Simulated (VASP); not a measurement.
Write the native input for VASP 6.6.1 that does the following.

```yaml
Task: single point
Functional: PBE
Potentials_or_basis: VASP PAW PBE potentials, release 64 (Cs_sv_GW, Br_GW)
Cutoff: 450 eV
k_mesh: 4 × 4 × 4
Occupations: gaussian, width 0.02 eV
Spin: no spin polarisation
Further_INCAR_settings: ALGO = Fast; EDIFF = 1e-06
```

The structure of CsBr lies in POSCAR:

```
CsBr
1.0
    0.0000000000      3.6610350593      3.6610350593
    3.6610350593      0.0000000000      3.6610350593
    3.6610350593      3.6610350593      0.0000000000
Cs Br
1 1
Direct
    0.0000000000      0.0000000000      0.0000000000
    0.5000000000      0.5000000000      0.5000000000
```

The cell comes from a database or a generator and needn't be the stable form of this composition.

The input as run:

INCAR

```
PREC = Accurate ; ENCUT = 450
EDIFF = 1E-6 ; ISMEAR = 0
SIGMA = 0.02 ; LREAL = False
LASPH = True ; NELM = 100
ALGO = Fast ; ISIF = 2
LWAVE = False ; LCHARG = False
GGA = PE
```

KPOINTS

```
regular mesh
0
Gamma
  4 4 4
```

Potentials or basis: VASP PAW PBE potentials, release 64 (Cs_sv_GW, Br_GW).

The run is started by

```sh
$ cat potpaw_PBE.64/Cs_sv_GW/POTCAR potpaw_PBE.64/Br_GW/POTCAR > POTCAR
$ mpirun -np 1 vasp_std > vasp.out
```

Results of the run:

```json
{"Pressure": "0.3 GPa", "Band gap on the k mesh": "4.34 eV, direct"}
```

Caveat: spin-orbit coupling is left out, which moves the levels of the heavy elements.

It took 25 s on 1 thread of AMD EPYC 7R13 Processor (Zen 3), on a shared host, peak memory 0.17 GiB.
